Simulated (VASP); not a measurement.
The system is SiRu.

```
CELL_PARAMETERS angstrom
2.91612 0.00000 0.00000
0.00000 2.91612 0.00000
0.00000 0.00000 2.91612
ATOMIC_POSITIONS crystal
Ru 0.00000 0.00000 0.00000
Si 0.50000 0.50000 0.50000
```

The cell comes from a database or a generator and needn't be the stable form of this composition.

```yaml
Program: VASP 6.6.1
Task: single point
Functional: PBE
Potentials_or_basis: VASP PAW PBE potentials, release 64 (Ru_pv, Si)
Cutoff: 520 eV
k_mesh: 9 × 9 × 9
Occupations: fermi-dirac, width 0.05 eV
Spin: no spin polarisation
```

On this cell: pressure 5.7 GPa; largest force zero by symmetry; band gap on the k mesh none (metal or under the smearing width).

The same run follows on a disturbed copy (atoms moved at random, drawn with an rms of 0.05 Å):

```
CELL_PARAMETERS angstrom
2.91612 0.00000 0.00000
0.00000 2.91612 0.00000
0.00000 0.00000 2.91612
ATOMIC_POSITIONS crystal
Ru 0.99324 0.98727 0.99249
Si 0.49619 0.51272 0.50974
```

Task: What does the disturbed cell give?

Result: The energy (extrapolated to zero smearing) moves by +10.5 meV/atom; pressure 6.5 GPa; largest force 0.467 eV/Å; band gap on the k mesh none (metal or under the smearing width).

Forces in eV/Å, atoms in the order of the input:
```
Ru   0.045  0.383  0.262
Si  -0.045 -0.383 -0.262
```

Stress tensor (GPa, compression positive):
```
6.58 0.17 0.12
0.17 6.40 1.00
0.12 1.00 6.50
```

Cost: of two timed runs behind this (PBE single point; inputs of 2 atoms), the shorter needed 6.8 s of wall time and the longer 48 s, on one MPI rank of Intel Xeon 6975P-C (Granite Rapids). Launch command: `mpirun -np 1 vasp_std > vasp.out`. The hosts were shared with other jobs.
